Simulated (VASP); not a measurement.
# MgGeP2 in VASP: the effect of functional

Crystal: MgGeP2.

```
CELL_PARAMETERS angstrom
-2.87964 2.87964 5.31203
2.87964 -2.87964 5.31203
2.87964 2.87964 -5.31203
ATOMIC_POSITIONS crystal
Ge 0.75000 0.25000 0.50000
Ge 0.00000 0.00000 0.00000
P 0.65544 0.12500 0.03044
P 0.09456 0.62500 0.96956
P 0.37500 0.34456 0.46956
P 0.87500 0.90544 0.53044
Mg 0.25000 0.75000 0.50000
Mg 0.50000 0.50000 0.00000
```

The cell comes from a database or a generator and needn't be the stable form of this composition.

Alike in all runs:

- Program: VASP 6.6.1
- Task: band structure
- Cutoff: 520 eV
- k mesh: 5 × 5 × 5
- Occupations: fermi-dirac, width 0.05 eV
- Spin: no spin polarisation

```tsv
functional	potentials or basis	gap on the mesh (eV)	pressure (GPa)	largest force (eV/Å)
LDA	VASP PAW LDA potentials, release 64 (Ge_d, P, Mg)	?	?	?
PBE	VASP PAW PBE potentials, release 64 (Ge_d, P, Mg)	1.48	1.7	0.15
PBEsol	VASP PAW PBE potentials, release 64 (Ge_d, P, Mg)	1.35	-0.3	0.02
```

**Question.** What does the run with functional LDA give?

**Answer.** gap on the mesh 1.33 eV; pressure -2.3 GPa; largest force 0.02 eV/Å.

Caveats: the PAW data sets were made with another functional, which shifts forces and pressure a little (some runs).

Wall times with 8 atoms in the input: PBE band structure, 15 min; PBEsol band structure, 18 min; LDA band structure, 18 min. They ran on one MPI rank of Intel Xeon 6975P-C (Granite Rapids). Launch command: `mpirun -np 1 vasp_std > vasp.out`. The times give a sense of scale, and aren't a controlled comparison. The hosts were shared with other jobs, which can slow a run.
